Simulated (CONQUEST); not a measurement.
# SnSe2 (P-3m1) in CONQUEST: further runs, part 2 of 2

CONQUEST 1.3. Earlier steps stand in the parts before.

## Step 4: Single point, PBE

Conquest_input

```
IO.Title SnSe2
IO.Coordinates coords.dat
IO.FractionalAtomicCoords T
IO.Iprint 2
IO.Iprint_init 1
General.NumberOfSpecies 2
General.PseudopotentialType hamann
AtomMove.TypeOfRun static
AtomMove.FullStress T
Grid.GridCutoff 120
DM.SolutionMethod diagon
Diag.MPMesh T
Diag.GammaCentred T
Diag.MPMeshX 6
Diag.MPMeshY 4
Diag.MPMeshZ 4
Diag.kT 0.00183747
minE.SCTolerance 1e-6
SC.MaxIters 100
IO.AtomChargeOutput T
%block ChemicalSpeciesLabel
1 118.710 Sn
2 78.960 Se
%endblock
```

coords.dat

```
    7.2017462609     0.0000000000     0.0000000000
    0.0000000000    11.5953595007     0.0000000000
    0.0000000000     0.0000000000    12.4737904279
6
  0.0000000000   0.0000000000   0.0000000000 1 T T T
  0.5000000000   0.0000000000   0.5000000000 1 T T T
  0.0000000000   0.7510000000   0.3333333330 2 T T T
  0.5000000000   0.7510000000   0.8333333330 2 T T T
  0.0000000000   0.2490000000   0.6666666670 2 T T T
  0.5000000000   0.2490000000   0.1666666670 2 T T T
```

Potentials or basis: PseudoDojo NC PBE, SZP, grid cutoff 120 Ha.

Run with:

```console
$ Conquest
```

Standard output:

```text
Simulation cell dimensions:     7.2017 a0 x    11.5954 a0 x    12.4738 a0

      Atomic coordinates (a0)
         Atom         X         Y         Z  Species
            1    0.0000    0.0000    0.0000        1
            2    3.6009    0.0000    6.2369        1
            3    0.0000    8.7081    4.1579        2
            4    3.6009    8.7081   10.3948        2
            5    0.0000    2.8872    8.3159        2
            6    3.6009    2.8872    2.0790        2

         Monkhorst-Pack mesh:   6 x   4 x   4 gamma-centred
        This calculation includes non-local pseudopotentials,
         with a maximum core radius of      7.58370955

    Job title: SnSe2
    Job to be run: static calculation

    Ground state search:
      Support functions represented with PAO basis
      1:1 PAO to SF mapping
      Non-spin-polarised electrons
      Solving for the K matrix using diagonalisation
      Using Fermi-Dirac smearing

    Integration grid size:     36 x   60 x   64

    Integration grid spacing:  0.200 a0 x 0.193 a0 x 0.195 a0

    Number of species:  2
    --------------------------------------------------------
    |   #  mass (au)  Charge (e)  SF Rad (a0)  NSF  Label  |
    --------------------------------------------------------
    |   1    118.710      14.000        7.802   14  Sn     |
    |   2     78.960      16.000        6.602   14  Se     |
    --------------------------------------------------------
          SCF tolerance:                 0.00000100
          SCF iterations:               100

    The functional used will be GGA PBE96

           radial cut-off to be used is taken to be max PAO cut-off radius for this species:    7.583710

           greatest ang. mom. for making density from PAOs:  2

           radial cut-off to be used is taken to be max PAO cut-off radius for this species:    6.366323

           greatest ang. mom. for making density from PAOs:  2
    Minimum blocs/proc is     2160. Maximum blocs/proc is     2160
    set_atom_dens: In set_atomic_density, electrons :      92.000000000000
 matrix_size & matrix_size_padH =           84          84

    Screened ion int: energy:    -487.006570620095 Ha

    new_SC_potl: Starting.  Tolerance:  0.10000E-05

    PulayMixSC: Starting Pulay mixing, A_up =  0.500 A_dn =  0.500
    PulayMixSC: Spin non-polarised calculation.
          Harris-Foulkes Energy            :      -642.550088538057594 Ha
          (TS=0 as O(N) or entropic contribution is negligible)
          DFT Total Energy                 :      -642.452066141229807 Ha
          Total number of electrons        :        91.999999999997769
    PulayMixSC: Pulay iteration     1 residual:              0.11849E-02
          Harris-Foulkes Energy            :      -642.517830259238394 Ha
          GroundState Energy (E-(1/2)TS)   :      -642.517837717029010 Ha
          Free Energy (E-TS)               :      -642.517845174819627 Ha
          DFT Total Energy                 :      -642.491685092263424 Ha
          Total number of electrons        :        92.000032412572409
    PulayMixSC: Pulay iteration     2 residual:              0.55310E-03
          Harris-Foulkes Energy            :      -642.510327364145269 Ha
          GroundState Energy (E-(1/2)TS)   :      -642.510328752982218 Ha
          Free Energy (E-TS)               :      -642.510330141819168 Ha
          DFT Total Energy                 :      -642.505718845506635 Ha
          Total number of electrons        :        92.000046898335711
    PulayMixSC: Pulay iteration     3 residual:              0.26375E-03
          Harris-Foulkes Energy            :      -642.508699643596628 Ha
          GroundState Energy (E-(1/2)TS)   :      -642.508702968423904 Ha
          Free Energy (E-TS)               :      -642.508706293251294 Ha
          DFT Total Energy                 :      -642.508570632133456 Ha
          Total number of electrons        :        92.000060326918614
    PulayMixSC: Pulay iteration     4 residual:              0.57716E-04
          Harris-Foulkes Energy            :      -642.508655186053602 Ha
          GroundState Energy (E-(1/2)TS)   :      -642.508658188947152 Ha
          Free Energy (E-TS)               :      -642.508661191840702 Ha
          DFT Total Energy                 :      -642.508653553489467 Ha
          Total number of electrons        :        92.000064445408384
    PulayMixSC: Pulay iteration     5 residual:              0.83882E-05
          Harris-Foulkes Energy            :      -642.508654170631189 Ha
          GroundState Energy (E-(1/2)TS)   :      -642.508657179287184 Ha
          Free Energy (E-TS)               :      -642.508660187943065 Ha
          DFT Total Energy                 :      -642.508654156680109 Ha
          Total number of electrons        :        92.000062958097303
    PulayMixSC: Pulay iteration     6 residual:              0.78752E-06
    PulayMixSC: Reached SCF tolerance of  0.78752E-06 after      6 iterations
      | Number of electrons      =        92.000063
      |* band energy as 2Tr[K.H] =      -109.236043870383696 Ha
      |  screened ion-ion energy =      -487.006570620094692 Ha
      |  Ha correction           =         1.486099597140577 Ha
      |  XC correction           =       -47.752132533399113 Ha
      | GS Energy as E-(1/2)TS   =      -642.508657179287184 Ha
      | Free Energy as E-TS      =      -642.508660187943065 Ha
      |* Harris-Foulkes energy   =      -642.508654170631189 Ha
      |* DFT total energy        =      -642.508654156680109 Ha
      |  estimated accuracy      =        -0.000000013951080 Ha

    force: Forces on atoms (Ha/a0)
    force:  Atom   X              Y              Z
    force:     1  -0.0000000000   0.0000000000   0.0000000000
    force:     2   0.0000000000   0.0000000000   0.0000000000
    force:     3  -0.0000000000  -0.0285345606  -0.0007076543
    force:     4   0.0000000000  -0.0285345606  -0.0007076543
    force:     5  -0.0000000000   0.0285345606   0.0007076543
    force:     6   0.0000000000   0.0285345606   0.0007076543

    force: Maximum force :        0.02853456(Ha/a0) on atom         6 in y direction
    force: Force Residual:        0.02330553 Ha/a0
    force: Total stress:         -7.67299642     0.00000000     0.00000000 GPa
                             0.00000000    -9.72730178    -0.06474788
                             0.00000000    -0.06474788    -7.82715625
    force: Average pressure:      8.40915148 GPa

    force: Finished force
    get_E_and_F: Change in energy during last step of electronic optimisation:  0.10154E-05

    BIBLIOGRAPHY: Please consider citing the following references in the conquest.bib file

    CONQUEST:         Bowler2002pt, Miyazaki2004, Nakata2020
    Basis:            Bowler2019
    DM:               Bowler:2006xr
    Pseudopotentials: Hamann2013, Bowler2019
    XC functional:    Perdew1996
```

What came out:

```yaml
Free_energy: -17483.5513 eV
Pressure: 8.4 GPa
Largest_force: 1.468 eV/Å
Band_gap_on_the_k_mesh: 0.64 eV
Mulliken_charges: Sn +0.51; Se -0.26 e
```

Forces in eV/Å, atoms in the order of the input:
```
Sn   0.000  0.000  0.000
Sn   0.000  0.000  0.000
Se   0.000 -1.467 -0.036
Se   0.000 -1.467 -0.036
Se   0.000  1.467  0.036
Se   0.000  1.467  0.036
```

Caveat: the atomic basis is small; Mulliken charges move with the basis; spin-orbit coupling is left out, which moves the levels of the heavy elements; this functional lacks dispersion, which binds the layers, so the pressure and a relaxed spacing across them are unreliable; the basis of atomic orbitals isn't converged, which shifts pressures, moduli and gaps; forces of over 1 eV/Å show positions far from the minimum, so gaps and moduli don't describe the material at rest.

## Step 5: Single point, PBE

Conquest_input, as its differences from that of step 4:

```diff
@@ -13,4 +13,4 @@
 Diag.GammaCentred T
-Diag.MPMeshX 6
-Diag.MPMeshY 4
+Diag.MPMeshX 7
+Diag.MPMeshY 5
 Diag.MPMeshZ 4
```

coords.dat is that of step 4.

Run with:

```console
$ Conquest
```

It converged, with:

- Free energy: -17483.5559 eV
- Pressure: 8.4 GPa
- Largest force: 1.469 eV/Å
- Band gap on the k mesh: 0.63 eV
- Mulliken charges: Sn +0.51; Se -0.26 e

Forces on the atoms (eV/Å):
```
Sn   0.000  0.000  0.000
Sn   0.000  0.000  0.000
Se   0.000 -1.468 -0.035
Se   0.000 -1.468 -0.035
Se   0.000  1.468  0.035
Se   0.000  1.468  0.035
```

Stress tensor (GPa, compression positive):
```
7.63 0.00 0.00
0.00 9.73 0.05
0.00 0.05 7.85
```

Caveat: the atomic basis is small; Mulliken charges move with the basis; spin-orbit coupling is left out, which moves the levels of the heavy elements; an odd mesh through Γ misses points on the zone boundary, where band edges often lie; this functional lacks dispersion, which binds the layers, so the pressure and a relaxed spacing across them are unreliable; the basis of atomic orbitals isn't converged, which shifts pressures, moduli and gaps; forces of over 1 eV/Å show positions far from the minimum, so gaps and moduli don't describe the material at rest.

## Step 6: Summary

| k mesh | gap on the mesh (eV) | pressure (GPa) | largest force (eV/Å) |
| --- | --- | --- | --- |
| 4 × 3 × 3 | 0.59 | 8.5 | 1.43 |
| 5 × 3 × 3 | 0.59 | 8.5 | 1.44 |
| 6 × 4 × 4 | 0.64 | 8.4 | 1.47 |
| 7 × 5 × 4 | 0.63 | 8.4 | 1.47 |

Alike in all rows: task single point; level PBE; potentials or basis PseudoDojo NC PBE, SZP, grid cutoff 120 Ha; no spin polarisation; cell as given; smearing fermi-dirac 0.05 eV.

Caveats: the atomic basis is small; spin-orbit coupling is left out, which moves the levels of the heavy elements; this functional lacks dispersion, which binds the layers, so the pressure and a relaxed spacing across them are unreliable; the basis of atomic orbitals isn't converged, which shifts pressures, moduli and gaps; forces of over 1 eV/Å show positions far from the minimum, so gaps and moduli don't describe the material at rest; an odd mesh through Γ misses points on the zone boundary, where band edges often lie (some runs).

Total energies depend on the potentials used, so only differences within one code and one set of settings carry meaning.

## Step 7: Against experiment

Step 2. The gap isn't set beside the deposited one, since this odd mesh misses points on the zone boundary.

Step 3. The gap isn't set beside the deposited one, since this odd mesh misses points on the zone boundary.

Step 4. Against the measured gap of SnSe2, 1.207 eV (an exciton energy, a little under the gap; 300 K; “Temperature Dependent Excitonic Transition Energy and Enhanced Electron-Phonon Coupling in Layered Ternary SnS2-xSex Semiconductors with Fully Tunable Stoichiometry”, 2021, pmc:8069899), the calculated 0.64 eV is off by -0.57 eV. Spin-orbit coupling on Se, Sn is left out. The value is that of PBE in an atomic basis (PseudoDojo NC PBE, SZP, grid cutoff 120 Ha), whose error adds to the functional's, on a finite k mesh, which can miss the band edges, without temperature or zero-point motion. Semilocal functionals fall short of measured gaps as a rule.

Step 5. The gap isn't set beside the deposited one, since this odd mesh misses points on the zone boundary.
